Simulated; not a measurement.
# SnP under changes of volume

One of the cells (22.385 Å³/atom); the others are scaled copies at fixed shape and fractional positions:

```
Sn P
1.0
    -1.92034    1.92034    3.03504
     1.92034   -1.92034    3.03504
     1.92034    1.92034   -3.03504
Sn P
1 1
Direct
  0.00061 0.00061 0.00000
  0.57139 0.57139 0.00000
```

The cell comes from a database or a generator and needn't be the stable form of this composition.

* Program: an electronic-structure code
* Functional: PBE
* Potentials or basis: built-in PAW
* Cutoff: 420 eV (not typed: the program's choice for these potentials)
* k mesh: 10 × 10 × 10
* Occupations: fermi-dirac, width 0.05 eV
* Spin: no spin polarisation

| volume (Å³/atom) | energy over the lowest point (meV/atom) | pressure (GPa) | largest force (eV/Å) |
| --- | --- | --- | --- |
| 21.042 | 35.74 | 6.9 | 0.306 |
| 21.489 | 19.33 | 4.9 | 0.243 |
| 21.937 | 8.28 | 3.1 | 0.183 |
| 22.385 | ? | ? | ? |
| 22.832 | 0.00 | 0.0 | 0.073 |
| 23.280 | 1.78 | -1.2 | 0.022 |
| 23.728 | 6.94 | -2.4 | 0.026 |

Q: What does the run at 22.385 Å³/atom give?

A: Energy over the lowest point 2.01 meV/atom; pressure 1.5 GPa; largest force 0.127 eV/Å.

Worked out: A Birch-Murnaghan fit of order 3 (a polynomial in V^(-2/3)) to the other rows has its minimum at 22.84 Å³/atom with B0 = V·E''(V) = 69 GPa and B' = 4.9 at fixed shape and positions, which overstates the stiffness. It gives 2.01 meV/atom at 22.385 Å³/atom, against the run's 2.01, and -dE/dV = 1.5 GPa, against 1.5.

Energies are extrapolated to zero smearing.

Cost: 7 timed runs behind this (PBE single point; inputs of 2 atoms) took 4.1 to 6.7 s of wall time each (median 4.5 s), on one thread of Intel Xeon at 2.3 GHz. Launch command: `dft run input.yaml --threads 1 --pin off --max-ram 3584MiB --backend cpu --events-out ev --progress --plain --runs-dir out`. The hosts were shared, so the times are rough. The program was a development build.
